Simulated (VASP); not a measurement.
Runs of VASP 6.6.1 on SiO2 (Quartz). It takes space group P3_121 (No. 152, trigonal). Conventional cell: a = 4.949 Å, b = 4.949 Å, c = 5.445 Å, α = 90.00°, β = 90.00°, γ = 120.00°. Around Si (site symmetry 2) lie 4 O at 1.62 Å. O (site symmetry 1) is surrounded by 2 Si at 1.62 Å. 

```csv
task,cell,gap on the mesh (eV),pressure (GPa),largest force (eV/Å)
relaxation of cell and atoms,relaxed,5.71,0.0,-
relaxation of shape and atoms at fixed volume,atoms relaxed at fixed volume from: a relaxed cell with its volume scaled by 1.06,5.57,-1.6,0.01
relaxation of shape and atoms at fixed volume,atoms relaxed at fixed volume from: a relaxed cell with its volume scaled by 0.96,5.81,1.4,0.01
relaxation of shape and atoms at fixed volume,atoms relaxed at fixed volume from: a relaxed cell with its volume scaled by 1.04,(a),-1.0,0.01
```

Alike in all rows: level PBEsol; potentials or basis VASP PAW PBE potentials, release 64 (Si, O); no spin polarisation; k mesh 6 × 6 × 5; cutoff (eV) 600; smearing gaussian 0.03 eV.

Question: Estimate the missing entries.

Answer: (a) 5.63.

Caveats: the PAW data sets were made with another functional, which shifts forces and pressure a little; an odd mesh through Γ misses points on the zone boundary, where band edges often lie.

Wall time of the runs with 9 atoms in the input: PBEsol cell relaxation, 33 s; PBEsol relaxation (3 runs), 2.6 to 3.6 min each. They ran on 4 MPI ranks of Intel Xeon 6975P-C (Granite Rapids). Launch command: `mpirun -np 4 vasp_std > vasp.out`. Each time covers all that its run computed. The hosts were shared, so the times are rough.
